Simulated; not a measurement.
# GaAsO4: a single-point run

Aim: the field gradients at the nuclei of GaAsO4, from a sound single-point run.

Method: DFT, PBE, plane-wave PAW, default files, scalar-relativistic.

### Step 1. The system as given

It takes space group P3_121 (No. 152, trigonal). Conventional cell: a = 4.994 Å, b = 4.994 Å, c = 11.382 Å, α = 90.00°, β = 90.00°, γ = 120.00°. Around Ga (site symmetry 2) lie 4 O at 1.82 to 1.83 Å. Around As (site symmetry 2) lie 4 O at 1.67 to 1.68 Å. O (site symmetry 1) is surrounded by 1 As at 1.68 Å and 1 Ga at 1.82 Å. O (site symmetry 1) is surrounded by 1 As at 1.67 Å and 1 Ga at 1.83 Å.

Structure file:

```cif
data_structure
_symmetry_space_group_name_H-M 'P3_121'
_symmetry_Int_Tables_number 152
_cell_length_a 4.9942
_cell_length_b 4.9942
_cell_length_c 11.3816
_cell_angle_alpha 90.000
_cell_angle_beta 90.000
_cell_angle_gamma 120.000
_cell_volume 245.85
loop_
_atom_site_label
_atom_site_type_symbol
_atom_site_symmetry_multiplicity
_atom_site_Wyckoff_symbol
_atom_site_fract_x
_atom_site_fract_y
_atom_site_fract_z
_atom_site_occupancy
Ga1 Ga 3 a 0.45092 0.00000 0.33333 1
As1 As 3 b 0.44933 0.00000 0.83333 1
O1 O 6 c 0.39910 0.31683 0.38363 1
O2 O 6 c 0.39816 0.29426 0.87213 1
```

### Step 2. The run

Contents of input.yaml:

```yaml
crystal:
  lattice:
    - [4.9942, 0.0, 0.0]
    - [-2.4971, 4.3251040716, 0.0]
    - [0.0, 0.0, 11.3816]
  atoms:
    - { symbol: Ga, position: [0.45092, 0.0, 0.3333333333] }
    - { symbol: Ga, position: [0.0, 0.45092, 0.6666666667] }
    - { symbol: Ga, position: [0.54908, 0.54908, 0.0] }
    - { symbol: As, position: [0.44933, 0.0, 0.8333333333] }
    - { symbol: As, position: [0.0, 0.44933, 0.1666666667] }
    - { symbol: As, position: [0.55067, 0.55067, 0.5] }
    - { symbol: O, position: [0.3991, 0.31683, 0.38363] }
    - { symbol: O, position: [0.68317, 0.08227, 0.7169633333] }
    - { symbol: O, position: [0.91773, 0.6009, 0.0502966667] }
    - { symbol: O, position: [0.31683, 0.3991, 0.61637] }
    - { symbol: O, position: [0.08227, 0.68317, 0.2830366667] }
    - { symbol: O, position: [0.6009, 0.91773, 0.9497033333] }
    - { symbol: O, position: [0.39816, 0.29426, 0.87213] }
    - { symbol: O, position: [0.70574, 0.1039, 0.2054633333] }
    - { symbol: O, position: [0.8961, 0.60184, 0.5387966667] }
    - { symbol: O, position: [0.29426, 0.39816, 0.12787] }
    - { symbol: O, position: [0.1039, 0.70574, 0.7945366667] }
    - { symbol: O, position: [0.60184, 0.8961, 0.4612033333] }
kpoints:
  mp_grid: { grid: [5, 5, 2] }
scf:
  occupations: { method: fermi_dirac, width: 0.02 }
  max_iter: 100
hamiltonian:
  xc: pbe
  pseudopotentials: { kind: paw }
output:
  forces: true
  stress: true
  populations: true
  efg:
    quadrupole_moments_barn: { Ga: 0.107, As: 0.311, O: -0.02558 }
    contact_densities: true
basis:
  ecutrho_ratio: 2
```

Started as:

```bash
$ dft run input.yaml --threads 1 --pin off --max-ram 2560MiB --backend cpu --events-out ev --progress --plain --runs-dir out
```

The program printed:

```text
Warning: basis.ecutrho_ratio = 2 (ecutrho = 840 eV) is below the records' recommended 1680 eV
settings of this run that can trade accuracy for cost: basis.ecutrho_ratio < 4. Do not mix this run's numbers with those of runs without the same settings; the input reference describes each key
Warning: RAYON_NUM_THREADS=1 ignored (pool sized by the plan → 1); use --threads N
Engine: dft, aarch64-unknown-linux-gnu
Pseudopotentials: kind: paw
Pseudopotential: Ga, paw, valence charge 13, recommended cutoff 420 eV (normal), Ga.paw
Pseudopotential: As, paw, valence charge 15, recommended cutoff 420 eV (normal), As.paw
Pseudopotential: O, paw, valence charge 6, recommended cutoff 420 eV (normal), O.paw
Functional definition: PBE
  parameter kappa = 0.804
  parameter beta = 0.06672455060314922
  exchange = pbe_x(kappa = kappa, mu = beta*pi^2/3)
  correlation = pbe_c(beta = beta)
Crystal: 18 atoms, lattice volume = 245.848 Å³
Basis set: ecut = 420 eV, 4809 PW (Γ), exchange–correlation on 60×60×144 points (8 copies of the dense FFT grid, shifted against one another)
Bands: 96, of which v1, the nominal top of the filled ones, is band 78 counted from 1 (77 counted from 0)
Symmetry: 6 space group operations
Space group: P3121 (ITA 152), of the structure as read, at distance tolerance 6.3e-5 Å
k-points: 10 of 50 (time reversal used)
Non-local potential: Ga, projectors of the file, l = 0: 2, l = 1: 2, l = 2: 3, l = 3: 1
Non-local potential: As, projectors of the file, l = 0: 2, l = 1: 2, l = 2: 3, l = 3: 1
Non-local potential: O, projectors of the file, l = 0: 2, l = 1: 2, l = 2: 1
PAW form: soft (Blöchl's): semilocal exchange-correlation on the pseudo side does not see the compensation charge
PAW one-centre angular grid: Ga, 590 points (default); XC on 64 Gauss nodes
PAW one-centre angular grid: As, 590 points (default); XC on 64 Gauss nodes
PAW one-centre angular grid: O, 110 points (default); XC on 64 Gauss nodes
Initial density: superposition of atomic densities (neutral atoms: chi_scale 0, normalization atom), corrected by the library's trained network
Initial wavefunctions: pseudopotential atomic-orbital guess
Functional: x = pbe(κ = 0.804, μ = 0.2195149727645171), c = pbe(β = 0.06672455060314922)
SCF iter   1: F=—  HF=-32723.292636 eV  |F-HF|=—  |Δ(HF+E_count)|=         —  Δρ=1.46e-3  dr2=3.95e-3  ethr=1.77e-3  ⟨swp⟩=6.3  Hψ=3935  notcnv=0  defer=21
preconditioner: auto → Resta (q_TF=auto, 2.529 Å⁻¹)  ε∞=3.6  [insulator: Δε(μ)=3.650 eV  Ē_g=16.537 eV  σ=0.020 eV  W_gap=1.00  n_scr=56 (ndim 8)  ℏωp=26.6 eV  f_vac=0.177  D(μ)=0.00/eV (n_scr^D=0)  ε∞_Penn≈3.6]
SCF iter   2: F=—  HF=-32723.295235 eV  |F-HF|=—  |Δ(HF+E_count)|=   2.60e-3  Δρ=7.11e-4  dr2=6.70e-4  ethr=2.53e-6  ⟨swp⟩=2.0  Hψ=1716  notcnv=0  defer=132
SCF iter   3: F=—  HF=-32723.295874 eV  |F-HF|=—  |Δ(HF+E_count)|=   6.39e-4  Δρ=3.22e-4  dr2=2.14e-4  ethr=4.30e-7  ⟨swp⟩=2.0  Hψ=1338  notcnv=0  defer=132
SCF iter   4: F=—  HF=-32723.296029 eV  |F-HF|=—  |Δ(HF+E_count)|=   1.54e-4  Δρ=7.08e-5  dr2=1.18e-5  ethr=1.37e-7  ⟨swp⟩=2.0  Hψ=1188  notcnv=0  defer=132
SCF iter   5: F=—  HF=-32723.295947 eV  |F-HF|=—  |Δ(HF+E_count)|=   8.15e-5  Δρ=3.84e-5  dr2=2.79e-6  ethr=7.54e-9  ⟨swp⟩=2.0  Hψ=1458  notcnv=0  defer=132
SCF iter   6: F=—  HF=-32723.295948 eV  |F-HF|=—  |Δ(HF+E_count)|=   1.24e-6  Δρ=1.15e-5  dr2=3.46e-7  ethr=1.79e-9  ⟨swp⟩=2.0  Hψ=1408  notcnv=0  defer=132
SCF iter   7: F=-32723.295948 eV  HF=-32723.295948 eV  |F-HF|=2.57e-8  |Δ(HF+E_count)|=   1.41e-7  Δρ=4.19e-6  dr2=4.04e-8  ethr=6.41e-11  ⟨swp⟩=9.2  Hψ=4397  notcnv=0
SCF 1 converged in 7 iterations: F = -32723.295948 eV  dr2 = 4.04e-8
SCF converged after 7 iterations
Free energy (F): -32723.295948 eV
Harris-Foulkes:  -32723.295948 eV  (|F-HF|=2.57e-8)
Internal energy: -32723.295948 eV  (E = F + TS)
E sigma→0 (E₀):  -32723.295948 eV
Fermi energy:    5.623620 eV
--- Per-component energies (eV) ---
  E_band       = -1448.864120
  E_kinetic    = 2767.492527
  E_local      = -18705.902660  (includes V_loc(G=0)·N_el)
  E_nonlocal   = -111.062342
  E_hartree    = 8589.720127
  E_xc         = -1317.334486
  E_vxc        = -1526.631426  (∫ρ·V_xc dr)
  E_paw        = -13423.212065  (= ΣΔE_a)
  E_vpaw       = -1052.222040  (= ΣTr[D̂ρ^β])
  E_aug_tail   = 0.022958  (compensation charges beyond the density's cutoff)
  E_ewald      = -10523.020008
  E_smearing   = -0.000000  (= −TS)
  E_closure    = 0.000000  (closes the sum)
  Σ components = -32723.295948   (vs F -32723.295948, Δ=0.00e0)
--- Forces (eV/Å), atoms counted from 1 ---
  atom   1  Ga     0.06593231    -0.00000000    -0.00000000
  atom   2  Ga    -0.03296616     0.05709906     0.00000000
  atom   3  Ga    -0.03296616    -0.05709906     0.00000000
  atom   4  As     0.06474471     0.00000000     0.00000000
  atom   5  As    -0.03237235     0.05607056    -0.00000000
  atom   6  As    -0.03237235    -0.05607056    -0.00000000
  atom   7  O     -0.42234638    -0.24945080    -0.67696926
  atom   8  O      0.42720392    -0.24103730    -0.67696926
  atom   9  O     -0.00485754     0.49048810    -0.67696926
  atom  10  O     -0.00485754    -0.49048810     0.67696926
  atom  11  O     -0.42234638     0.24945080     0.67696926
  atom  12  O      0.42720392     0.24103730     0.67696926
  atom  13  O     -0.65287357     0.46673469    -0.09551879
  atom  14  O     -0.07776731    -0.79877244    -0.09551879
  atom  15  O      0.73064088     0.33203775    -0.09551879
  atom  16  O      0.73064088    -0.33203775     0.09551879
  atom  17  O     -0.65287357    -0.46673469     0.09551879
  atom  18  O     -0.07776731     0.79877244     0.09551879
  max |Σ_I F_I| component: 2.22e-16 eV/Å
--- Stress (GPa, compression-positive) ---
        9.481834      -0.000000       0.000000
       -0.000000       9.481834       0.000000
        0.000000       0.000000      10.255351
  P = ⅓ Tr σ = 9.7397 GPa (97.397 kbar)
--- PAW observables at the nuclei: V_zz in 10²¹ V/m², potentials from the cell's mean, atoms counted from 1 ---
  atom   1  Ga V_zz =    -2.193439   η = 0.9237   by run symmetry: allowed   C_q = -5.6750 MHz
            electrostatic potential = -4127.748890 V   contact ρ = 187384.420987 e/Å³
  atom   2  Ga V_zz =    -2.193439   η = 0.9237   by run symmetry: allowed   C_q = -5.6750 MHz
            electrostatic potential = -4127.748890 V   contact ρ = 187384.420987 e/Å³
  atom   3  Ga V_zz =    -2.193439   η = 0.9237   by run symmetry: allowed   C_q = -5.6750 MHz
            electrostatic potential = -4127.748890 V   contact ρ = 187384.420987 e/Å³
  atom   4  As V_zz =    -0.976747   η = 0.6893   by run symmetry: allowed   C_q = -7.3451 MHz
            electrostatic potential = -4509.608979 V   contact ρ = 235450.035200 e/Å³
  atom   5  As V_zz =    -0.976747   η = 0.6893   by run symmetry: allowed   C_q = -7.3451 MHz
            electrostatic potential = -4509.608979 V   contact ρ = 235450.035200 e/Å³
  atom   6  As V_zz =    -0.976747   η = 0.6893   by run symmetry: allowed   C_q = -7.3451 MHz
            electrostatic potential = -4509.608979 V   contact ρ = 235450.035200 e/Å³
  atom   7  O  V_zz =   +13.236521   η = 0.4722   by run symmetry: allowed   C_q = -8.1871 MHz
            electrostatic potential = -620.450147 V   contact ρ = 2156.977873 e/Å³
  atom   8  O  V_zz =   +13.236521   η = 0.4722   by run symmetry: allowed   C_q = -8.1871 MHz
            electrostatic potential = -620.450147 V   contact ρ = 2156.977873 e/Å³
  atom   9  O  V_zz =   +13.236521   η = 0.4722   by run symmetry: allowed   C_q = -8.1871 MHz
            electrostatic potential = -620.450147 V   contact ρ = 2156.977873 e/Å³
  atom  10  O  V_zz =   +13.236521   η = 0.4722   by run symmetry: allowed   C_q = -8.1871 MHz
            electrostatic potential = -620.450147 V   contact ρ = 2156.977873 e/Å³
  atom  11  O  V_zz =   +13.236521   η = 0.4722   by run symmetry: allowed   C_q = -8.1871 MHz
            electrostatic potential = -620.450147 V   contact ρ = 2156.977873 e/Å³
  atom  12  O  V_zz =   +13.236521   η = 0.4722   by run symmetry: allowed   C_q = -8.1871 MHz
            electrostatic potential = -620.450147 V   contact ρ = 2156.977873 e/Å³
  atom  13  O  V_zz =   +13.300260   η = 0.4241   by run symmetry: allowed   C_q = -8.2265 MHz
            electrostatic potential = -620.425754 V   contact ρ = 2157.076428 e/Å³
  atom  14  O  V_zz =   +13.300260   η = 0.4241   by run symmetry: allowed   C_q = -8.2265 MHz
            electrostatic potential = -620.425754 V   contact ρ = 2157.076428 e/Å³
  atom  15  O  V_zz =   +13.300260   η = 0.4241   by run symmetry: allowed   C_q = -8.2265 MHz
            electrostatic potential = -620.425754 V   contact ρ = 2157.076428 e/Å³
  atom  16  O  V_zz =   +13.300260   η = 0.4241   by run symmetry: allowed   C_q = -8.2265 MHz
            electrostatic potential = -620.425754 V   contact ρ = 2157.076428 e/Å³
  atom  17  O  V_zz =   +13.300260   η = 0.4241   by run symmetry: allowed   C_q = -8.2265 MHz
            electrostatic potential = -620.425754 V   contact ρ = 2157.076428 e/Å³
  atom  18  O  V_zz =   +13.300260   η = 0.4241   by run symmetry: allowed   C_q = -8.2265 MHz
            electrostatic potential = -620.425754 V   contact ρ = 2157.076428 e/Å³
--- Band table (eV; the first three rows and the last of 10) ---
  k-point 0: bands = ["-31.5007", "-31.5007", "-31.5007", "-31.4893", "-31.4892", "-31.4892", "-31.4866", "-31.4866", "-31.4866", "-31.3793", "-31.3793", "-31.3792", "-31.3751", "-31.3751", "-31.3751", "-15.7546", "-15.5267", "-15.5267", "-13.5861", "-13.5861", "-13.3555", "-13.2991", "-13.2991", "-13.2687", "-13.2240", "-13.2240", "-13.1556", "-8.5717", "-8.5717", "-8.4145", "-8.4110", "-8.4110", "-8.4016", "-8.3989", "-8.3989", "-8.3220", "-8.3220", "-8.3205", "-8.2863", "-8.2834", "-8.2461", "-8.2461", "-5.4379", "-4.4113", "-4.4113", "-1.9218", "-1.9218", "-1.2332", "-0.9295", "-0.9295", "-0.7329", "-0.7080", "-0.7080", "-0.4096", "1.3438", "1.3438", "1.6293", "1.6293", "1.7489", "1.8078", "1.9594", "2.4712", "2.4712", "2.5251", "2.6160", "2.6160", "2.8082", "2.9139", "2.9139", "3.2311", "3.2485", "3.2485", "3.3209", "3.3218", "3.3218", "3.6402", "3.7043", "3.7043", "7.4211", "9.2833", "9.2833", "11.5295", "11.5295", "12.3591", "12.3591", "12.7587", "12.9442", "12.9442", "13.1179", "13.8791", "14.1352", "14.3174", "14.3174", "14.5037", "14.5037", "14.7955"]
  k-point 1: bands = ["-31.5008", "-31.5007", "-31.5007", "-31.4892", "-31.4892", "-31.4892", "-31.4866", "-31.4866", "-31.4866", "-31.3793", "-31.3793", "-31.3793", "-31.3751", "-31.3751", "-31.3750", "-15.6846", "-15.6846", "-15.4353", "-13.6827", "-13.4237", "-13.4237", "-13.3024", "-13.2808", "-13.2808", "-13.2503", "-13.1786", "-13.1786", "-8.6438", "-8.4210", "-8.4210", "-8.4117", "-8.4056", "-8.4056", "-8.3982", "-8.3915", "-8.3915", "-8.3221", "-8.3148", "-8.3148", "-8.2644", "-8.2644", "-8.2397", "-5.1363", "-5.1363", "-3.8589", "-2.4022", "-1.4213", "-1.4213", "-0.9319", "-0.8116", "-0.7910", "-0.7910", "-0.5172", "-0.5172", "1.1470", "1.4333", "1.5655", "1.5655", "1.8600", "1.8600", "2.2911", "2.2911", "2.4908", "2.5386", "2.5386", "2.7740", "2.8451", "2.8451", "2.9779", "2.9779", "3.0923", "3.2347", "3.2983", "3.2983", "3.5946", "3.6525", "3.6525", "3.6617", "8.0454", "8.0454", "10.2193", "10.9047", "11.9539", "12.3110", "12.3513", "12.3513", "13.0927", "13.0927", "13.6629", "13.6629", "13.9612", "13.9612", "14.4862", "14.5534", "14.5534", "14.6402"]
  k-point 2: bands = ["-31.5007", "-31.5007", "-31.5007", "-31.4893", "-31.4892", "-31.4892", "-31.4866", "-31.4866", "-31.4866", "-31.3793", "-31.3793", "-31.3792", "-31.3751", "-31.3750", "-31.3750", "-15.6858", "-15.5015", "-15.4851", "-13.5959", "-13.5651", "-13.3699", "-13.3429", "-13.3241", "-13.2953", "-13.2853", "-13.2397", "-13.1883", "-8.6185", "-8.5822", "-8.4416", "-8.4121", "-8.4078", "-8.4043", "-8.3995", "-8.3983", "-8.3777", "-8.3366", "-8.3277", "-8.2976", "-8.2971", "-8.2758", "-8.2529", "-5.1147", "-4.4267", "-4.1764", "-2.1739", "-1.9374", "-1.1178", "-1.0104", "-0.8521", "-0.7864", "-0.7111", "-0.5245", "-0.3533", "1.1670", "1.2681", "1.4496", "1.6120", "1.7862", "1.8419", "2.0625", "2.3531", "2.4146", "2.4852", "2.6715", "2.8470", "2.8778", "2.8945", "2.9848", "3.0484", "3.1672", "3.2023", "3.2217", "3.3627", "3.4142", "3.6281", "3.6824", "3.7287", "8.0329", "9.3704", "9.5925", "11.3122", "11.3916", "12.2522", "12.3147", "12.6160", "12.8350", "13.1424", "13.2731", "13.5989", "13.6724", "14.0167", "14.2594", "14.4634", "14.7034", "14.7195"]
  k-point 9: bands = ["-31.5007", "-31.5007", "-31.5007", "-31.4892", "-31.4892", "-31.4892", "-31.4866", "-31.4866", "-31.4866", "-31.3793", "-31.3793", "-31.3792", "-31.3751", "-31.3750", "-31.3750", "-15.4870", "-15.4422", "-15.4274", "-13.6294", "-13.5408", "-13.5284", "-13.4038", "-13.3783", "-13.3231", "-13.3161", "-13.2820", "-13.2753", "-8.6962", "-8.6263", "-8.6089", "-8.4110", "-8.4034", "-8.3997", "-8.3990", "-8.3967", "-8.3860", "-8.3577", "-8.3461", "-8.3386", "-8.3162", "-8.2942", "-8.2632", "-4.3334", "-4.3304", "-3.7117", "-2.5264", "-2.0611", "-1.9713", "-0.7899", "-0.7830", "-0.5717", "-0.5037", "-0.2058", "-0.1971", "1.1529", "1.2846", "1.3217", "1.5063", "1.5810", "1.7676", "1.9855", "2.1813", "2.3307", "2.3718", "2.5748", "2.6608", "2.8648", "2.8970", "2.9957", "3.0784", "3.1064", "3.3507", "3.4181", "3.4959", "3.5539", "3.6199", "3.7029", "3.7152", "9.5444", "9.5783", "10.2532", "10.7800", "11.2289", "11.2849", "12.3917", "12.6608", "12.7164", "12.8473", "13.1723", "13.2348", "13.8558", "13.8719", "14.2403", "14.2414", "14.5822", "14.7182"]
--- Löwdin populations: 18 sites ---
  site symbol       q [e]
     0     Ga     11.8879
     1     Ga     11.8879
     2     Ga     11.8879
     3     As     12.9808
     4     As     12.9808
     5     As     12.9808
     6      O      6.7043
     7      O      6.7043
     8      O      6.7043
     9      O      6.7043
    10      O      6.7043
    11      O      6.7043
    12      O      6.7010
    13      O      6.7010
    14      O      6.7010
    15      O      6.7010
    16      O      6.7010
    17      O      6.7010
  spilling = 0.006168 (of n_electrons = 156.000000)
settings of this run that can trade accuracy for cost: basis.ecutrho_ratio < 4. Do not mix this run's numbers with those of runs without the same settings; the input reference describes each key
```

Run time: 46 s. Hardware: 1 thread of an Arm CPU, shared host; peak memory 0.52 GiB.

### Step 3. Checking the result

The run converged and reported no error, with warnings (cutoff below recommended). Its log warns: «basis.ecutrho_ratio = 2 (ecutrho = 840 eV) is below the records' recommended 1680 eV»

In the input, basis.ecutrho_ratio is 2. The density cutoff must be at least four times the energy cutoff of the waves.

Run again and compare: delete basis.ecutrho_ratio (the default then holds).

### Step 4. A check with that setting changed

Other changes include scf.max_iter.

Edit input.yaml of step 2 so:

```diff
@@ -28,3 +28,2 @@
   occupations: { method: fermi_dirac, width: 0.02 }
-  max_iter: 100
 hamiltonian:
@@ -39,3 +38 @@
     contact_densities: true
-basis:
-  ecutrho_ratio: 2
```

Started as:

```bash
$ dft run input.yaml --threads 1 --pin off --max-ram 2560MiB --backend cpu --events-out ev --progress --plain --runs-dir out
```

From the output:

```text
[...]
Basis set: ecut = 420 eV, 4809 PW (Γ), exchange–correlation on 72×72×160 points (8 copies of the dense FFT grid, shifted against one another)
[...]
k-points: 10 of 50 (time reversal used)
[...]
SCF iter   1: F=—  HF=-32723.157984 eV  |F-HF|=—  |Δ(HF+E_count)|=         —  Δρ=1.48e-3  dr2=3.97e-3  ethr=1.77e-3  ⟨swp⟩=6.2  Hψ=3889  notcnv=0  defer=23
preconditioner: auto → Resta (q_TF=auto, 2.529 Å⁻¹)  ε∞=3.6  [insulator: Δε(μ)=3.647 eV  Ē_g=16.535 eV  σ=0.020 eV  W_gap=1.00  n_scr=56 (ndim 8)  ℏωp=26.6 eV  f_vac=0.177  D(μ)=0.00/eV (n_scr^D=0)  ε∞_Penn≈3.6]
SCF iter   2: F=—  HF=-32723.161833 eV  |F-HF|=—  |Δ(HF+E_count)|=   3.85e-3  Δρ=7.25e-4  dr2=6.58e-4  ethr=2.54e-6  ⟨swp⟩=2.0  Hψ=1715  notcnv=0  defer=132
[...]
SCF iter   6: F=—  HF=-32723.162894 eV  |F-HF|=—  |Δ(HF+E_count)|=   1.55e-6  Δρ=1.29e-5  dr2=4.00e-7  ethr=1.60e-9  ⟨swp⟩=2.0  Hψ=1608  notcnv=0  defer=132
SCF iter   7: F=-32723.162894 eV  HF=-32723.162894 eV  |F-HF|=4.42e-8  |Δ(HF+E_count)|=   7.57e-8  Δρ=4.39e-6  dr2=3.84e-8  ethr=6.41e-11  ⟨swp⟩=9.2  Hψ=4331  notcnv=0
[...]
SCF converged after 7 iterations
Free energy (F): -32723.162894 eV
[...]
E sigma→0 (E₀):  -32723.162894 eV
Fermi energy:    5.621918 eV
[...]
  P = ⅓ Tr σ = 8.8919 GPa (88.919 kbar)
[...]
```

Wall time 43 s (1 thread of an Arm CPU, shared host); peak memory 0.56 GiB.

Like atoms gathered into sites:

| site | atoms | first shell | V_zz (10²¹ V/m²) | η | C_Q (MHz) |
| --- | --- | --- | --- | --- | --- |
| Ga | 1, 2, 3 | 4 O at 1.82–1.83 Å; also 2 O at 3.34 Å | -2.07 | 0.98 | -5.36 (⁷¹Ga) |
| As | 4, 5, 6 | 4 O at 1.67–1.68 Å | -0.98 | 0.85 | -7.37 (⁷⁵As) |
| O7 | 7, 8, 9, 10, … | 1 As at 1.68 Å, 1 Ga at 1.82 Å, angle 130°; also 1 Ga at 3.34 Å | 13.62 | 0.48 | -8.43 (¹⁷O) |
| O13 | 13, 14, 15, 16, … | 1 As at 1.67 Å, 1 Ga at 1.83 Å, angle 129° | 13.65 | 0.43 | -8.44 (¹⁷O) |

V_zz is the principal component of the electric field gradient with the largest magnitude, η = (V_xx − V_yy)/V_zz and C_Q = eQV_zz/h. Quadrupole moments are those of Pyykkö's year-2017 table.

```csv
run,ending,energy change,pressure (GPa),gap (eV),force (eV/Å),cycles,time
first try,converged,-7.4 meV/atom,9.7,3.66,0.84,7,46 s
second try,converged,0,8.9,3.65,0.84,7,43 s
```

### Step 5. Outcome

| quantity | value |
| --- | --- |
| first try | converged, 7 SCF cycles |
| fault in the input | density grid too coarse |
| second try | converged, 7 SCF cycles |
| energy (zero set by the potentials) | -32723.1629 eV |
| pressure | 8.89 GPa |
| gap on the mesh | 3.65 eV |
| largest force | 0.838 eV/Å |
| largest V_zz in size | 13.65 × 10²¹ V/m² at O13 |

**Reading.** Both runs converge, but the first lies -7.4 meV/atom from the second; on mending, the pressure goes from 9.7 to 8.9 GPa. The second, on usual settings, is the one to trust of the two, though its own convergence isn't tested here. The largest force in the second run is 0.838 eV/Å, so the atoms are not at their relaxed places.

The gaps are Kohn-Sham values of a semilocal functional, not quasiparticle or optical gaps. Such gaps usually fall short of the measured ones.
